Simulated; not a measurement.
The system is Nb2O5.

```
CELL_PARAMETERS angstrom
6.50374 -1.92941 0.00000
6.50374 1.92941 0.00000
-0.05884 0.00000 4.01819
ATOMIC_POSITIONS crystal
Nb 0.14652 0.14652 0.06806
Nb 0.85348 0.85348 0.93194
O 0.31490 0.31490 0.99457
O 0.68510 0.68510 0.00543
O 0.00000 0.00000 0.00000
O 0.14904 0.14904 0.51563
O 0.85096 0.85096 0.48437
```

The cell comes from a database or a generator and needn't be the stable form of this composition.

```yaml
Program: an electronic-structure code
Task: relaxation of cell and atoms
Functional: revPBE
Dispersion: D3(BJ)
Potentials_or_basis: built-in PAW
Cutoff: "420 eV (not typed: the program's choice for these potentials)"
k_mesh: 7 × 7 × 7
Occupations: fermi-dirac, width 0.05 eV
Spin: no spin polarisation
```

At the start: volume 14.41 Å³/atom.

**Question.** How do energy, volume and symmetry change on relaxing?

**Answer.** It ends after 9 steps and the volume is 14.17 Å³/atom (-1.7 %); space group C2/m (No. 12, to 0.05 Å).

Step by step:
```tsv
step	energy change (eV)	largest force (eV/Å)	volume (Å³)
1	0.0000	0.5705	100.84
2	-0.0338	0.1391	98.90
3	-0.0344	0.0844	99.05
4	-0.0347	0.0356	99.18
5	-0.0348	0.0265	99.20
6	-0.0348	0.0038	99.23
7	-0.0300	0.0041	99.23
8	-0.0303	0.0013	99.17
9	-0.0301	0.0013	99.17
```

Final structure:
```
CELL_PARAMETERS angstrom
6.46792 -1.91354 0.00738
6.46792 1.91354 0.00738
-0.05396 0.00000 4.00612
ATOMIC_POSITIONS crystal
Nb 0.14611 0.14611 0.06916
Nb 0.85389 0.85389 0.93084
O 0.31572 0.31572 0.99690
O 0.68428 0.68428 0.00310
O 0.00000 0.00000 0.00000
O 0.14819 0.14819 0.51275
O 0.85181 0.85181 0.48725
```

Caveat: the plane-wave basis is chosen anew once the cell has moved, so the energies of steps on either side of that aren't comparable; the pressure holds a Pulay correction of +0.5 GPa for the finite cutoff; the PAW data sets come from PBE, with cores solved anew for the run's functional, which leaves a small shift of forces and pressure.

The revPBE+D3(BJ) cell relaxation behind this (7 atoms in its input) took 47 s on 4 threads of Arm Neoverse V2, with a peak memory of 0.61 GiB. The command was `dft run input.yaml --threads 4 --pin off --max-ram 11264MiB --backend cpu --events-out ev --progress --plain --runs-dir out`. The host was shared, and the program was a development build.
